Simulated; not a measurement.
# GdB₂ (P6/mmm): majority and minority states

```
Gd B
1.0
     3.31500    0.00000    0.00000
    -1.65750    2.87087    0.00000
     0.00000    0.00000    3.93600
Gd B
1 2
Direct
  0.00000 0.00000 0.00000
  0.33333 0.66667 0.50000
  0.66667 0.33333 0.50000
```

The source of the geometry is a structure as deposited in COD; atoms and cell stay fixed.

Settings: PBE, 12×12×9 k mesh, Fermi–Dirac smearing of 0.03 eV. LAPW is all-electron LAPW. Site moments are integrated in spheres about the atoms. Start moments (μB): Gd1 7. DFT+U (Dudarev's form): U = 4.0 eV on Gd f.

Question: Give the density of states by spin, smoothed by a Gaussian of 0.15 eV.

Answer: 
| E − E_F (eV) | majority (states/eV/cell) | minority (states/eV/cell) |
| --- | --- | --- |
| -7.00 | 0.14 | 0.21 |
| -6.70 | 0.13 | 0.12 |
| -6.40 | 0.45 | 0.11 |
| -6.10 | 1.03 | 0.22 |
| -5.80 | 7.96 | 0.36 |
| -5.50 | 13.07 | 0.38 |
| -5.20 | 1.55 | 0.33 |
| -4.90 | 0.55 | 0.27 |
| -4.60 | 0.38 | 0.24 |
| -4.30 | 0.33 | 0.24 |
| -4.00 | 0.36 | 0.27 |
| -3.70 | 0.45 | 0.33 |
| -3.40 | 0.40 | 0.41 |
| -3.10 | 0.51 | 0.45 |
| -2.80 | 0.71 | 0.58 |
| -2.50 | 0.76 | 0.77 |
| -2.20 | 0.89 | 0.68 |
| -1.90 | 1.04 | 0.78 |
| -1.60 | 1.14 | 1.02 |
| -1.30 | 0.79 | 1.13 |
| -1.00 | 0.69 | 0.77 |
| -0.70 | 0.98 | 0.48 |
| -0.40 | 0.83 | 0.55 |
| -0.10 | 0.57 | 0.88 |
| 0.20 | 0.41 | 0.68 |
| 0.50 | 0.31 | 0.47 |
| 0.80 | 0.19 | 0.40 |
| 1.10 | 0.09 | 0.27 |
| 1.40 | 0.08 | 0.17 |
| 1.70 | 0.12 | 0.17 |
| 2.00 | 0.25 | 0.36 |
| 2.30 | 0.39 | 0.66 |
| 2.60 | 0.54 | 0.88 |
| 2.90 | 0.63 | 1.02 |
| 3.20 | 0.59 | 2.18 |
| 3.50 | 0.52 | 7.48 |
| 3.80 | 0.52 | 9.43 |
| 4.10 | 0.61 | 1.90 |
| 4.40 | 0.73 | 1.11 |
Site moments (μB): Gd1 7.16, B2 -0.01, B3 -0.01. Cell moment 7.31 μB.

Question: How large is the spin polarisation of the states at the Fermi level?

Answer: (N↑ − N↓)/(N↑ + N↓) = -29 %, from 0.51 and 0.91 states/eV; these are averaged over the run's smearing, not the smoothing of the table, and they move with the mesh.

Löwdin populations of d and f shells (filled inner shells left out):

```
 shell    up  down
Gd1 5d  1.26  0.94
Gd1 4f  6.98  0.04
```

Spin–orbit coupling is left out although heavy atoms are present. With open f shells a run can end in a state that isn't the lowest. These are results for the start and cell typed. The real compound can order otherwise, in a larger cell, or not at all, since semilocal functionals at zero temperature often overstate magnetism.

The run behind this (3 atoms in its input) took 28 s (wall time) on 2 threads of Arm Neoverse V2, with a peak memory of 0.73 GiB. The command was `dft run input.yaml --threads 2 --pin off --max-ram 6144MiB --backend cpu --events-out ev --progress --plain --runs-dir out`. The host was shared, so the time is rough. The program was a development build.
